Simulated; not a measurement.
## Calculated ¹⁸¹Ta NMR of the central transition for Sr3MgTa2O9

Cell: a computed structure from the Materials Project (it need not be an observed phase).

Space group P-3m1 (No. 164); a = 5.7203, c = 7.0327 Å, γ = 120.00°.

| site | Wyckoff | site symmetry | x | y | z |
| --- | --- | --- | --- | --- | --- |
| Sr1 | 1a | -3m. | 0.0000 | 0.0000 | 0.0000 |
| Sr2 | 2d | 3m. | 0.6667 | 0.3333 | 0.3263 |
| Mg | 1b | -3m. | 0.0000 | 0.0000 | 0.5000 |
| Ta | 2d | 3m. | 0.6667 | 0.3333 | 0.8189 |
| O7 | 3e | .2/m. | 0.5000 | 0.0000 | 0.0000 |
| O10 | 6i | .m. | 0.8315 | 0.6630 | 0.6729 |

One atom of each set is listed.

Method: Kohn–Sham DFT, PBE, plane waves and PAW, scalar-relativistic, 420 eV cutoff, Γ-centred 5×5×4 k-points, Fermi–Dirac smearing 0.02 eV.

¹⁸¹Ta has I = 7/2 and Q = 3170 mb (Pyykkö 2018); at 21.1 T its Larmor frequency is ν₀ = 108.9 MHz (from the bare nuclear moment; shielding lowers the observed one by a per cent or two). Only the quadrupole interaction is simulated: positions count from each site's isotropic chemical shift, and shift anisotropy, dipolar and J coupling are left out.

Simulated pattern of one Ta site (static powder, Gaussian broadening 300 kHz):

| offset (kHz) | height |
| --- | --- |
| -10846.4 | 0 |
| -10400.6 | 0 |
| -9954.7 | 66 |
| -9508.9 | 100 |
| -9063.0 | 59 |
| -8617.2 | 48 |
| -8171.3 | 41 |
| -7725.5 | 36 |
| -7279.6 | 34 |
| -6833.8 | 31 |
| -6387.9 | 30 |
| -5942.1 | 28 |
| -5496.3 | 28 |
| -5050.4 | 26 |
| -4604.6 | 26 |
| -4158.7 | 25 |
| -3712.9 | 25 |
| -3267.0 | 24 |
| -2821.2 | 24 |
| -2375.3 | 24 |
| -1929.5 | 23 |
| -1483.6 | 24 |
| -1037.8 | 23 |
| -592.0 | 23 |
| -146.1 | 23 |
| 299.7 | 18 |
| 745.6 | 19 |
| 1191.4 | 19 |
| 1637.3 | 20 |
| 2083.1 | 21 |
| 2529.0 | 22 |
| 2974.8 | 23 |
| 3420.7 | 26 |
| 3866.5 | 29 |
| 4312.4 | 33 |
| 4758.2 | 42 |
| 5204.0 | 71 |
| 5649.9 | 47 |
| 6095.7 | 0 |
| 6541.6 | 0 |

(1) Which |C_Q| and η does the pattern imply?

Results:

(1) The pattern spans 15375 kHz before broadening and its centre of gravity is at -2952 kHz, which fixes P_Q; the places of the horns and steps fix η. That gives P_Q = 355 MHz, |C_Q| = 355 MHz and η = 0.00. The sign of C_Q can't be read from the pattern.

An axis of threefold or higher order runs through Ta, so V_zz lies along it and η is zero.

With ν_Q/ν₀ up to 0.23, terms beyond second order are no longer negligible.

The largest force is 0.3 eV/Å, so the atoms aren't at the calculated equilibrium and relaxing them would move these values. Without spin–orbit coupling the gradients at and beside Ta can be off by some per cent, at some sites by more. With these PAW files V_zz is typically within 2 to 3 % of all-electron values, but misses above 10 % occur on Ta.

Time and hardware: the run behind this (15 atoms in its input) took 18 s of wall time on one thread of Intel Xeon Platinum 8488C (Sapphire Rapids). Launch command: `dft run input.yaml --threads 1 --pin off --max-ram 2560MiB --backend cpu --events-out ev --progress --plain --runs-dir out`. The host was shared, so the time is rough. The program was a development build.
